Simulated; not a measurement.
# TiH₂ (I4/mmm), clamped-ion strain scan

Method: DFT r2SCAN, scalar-relativistic, plane waves, PAW. The runs took a 500 eV cutoff, a Γ-centred 20×20×20 mesh and Gaussian smearing (0.15 eV). No spin polarisation. Energies are free energies at this smearing, counted from the undisturbed cell; pressure is positive in compression.

Zero of the scan (as given, not relaxed at this level; it stands at -2.8 GPa, and it needn't be the usual structure):

```yaml
crystal:
  lattice:
    - [-1.59650, 1.59650, 2.13350]
    - [1.59650, -1.59650, 2.13350]
    - [1.59650, 1.59650, -2.13350]
  atoms:
    - { symbol: Ti, position: [0.00000, 0.00000, 0.00000] }
    - { symbol: H, position: [0.75000, 0.25000, 0.50000] }
    - { symbol: H, position: [0.25000, 0.75000, 0.50000] }
```

The cell is strained by ε times the Voigt pattern (0, 0, 0, 1, 0, 0) (xx, yy, zz, yz, xz, xy; engineering shear) with fractional coordinates fixed. The cell is metallic on the mesh throughout.

Question: Over the sampled range (-0.0600 to 0.0525), is the undisturbed cell the lowest point?

Answer: Yes, every other sampled point lies higher (or within rounding).

The scan:

```
      ε  ΔE (meV/atom)
-0.0600            3.4
-0.0300            0.7
 0.0000            0.0
 0.0075            0.0
 0.0150            0.2
 0.0225            0.4
 0.0375            1.1
 0.0450            1.7
 0.0525            2.5
```

Time and hardware: 9 of the runs behind this (r2SCAN single point; inputs of 3 atoms) took 15 to 63 s of wall time each (median 51 s), on one thread of Arm Neoverse V2. Launch command: `dft run input.yaml --threads 1 --pin off --max-ram 2560MiB --backend cpu --events-out ev --progress --plain --runs-dir out`. The hosts were shared, so the times are rough. The program was a development build.
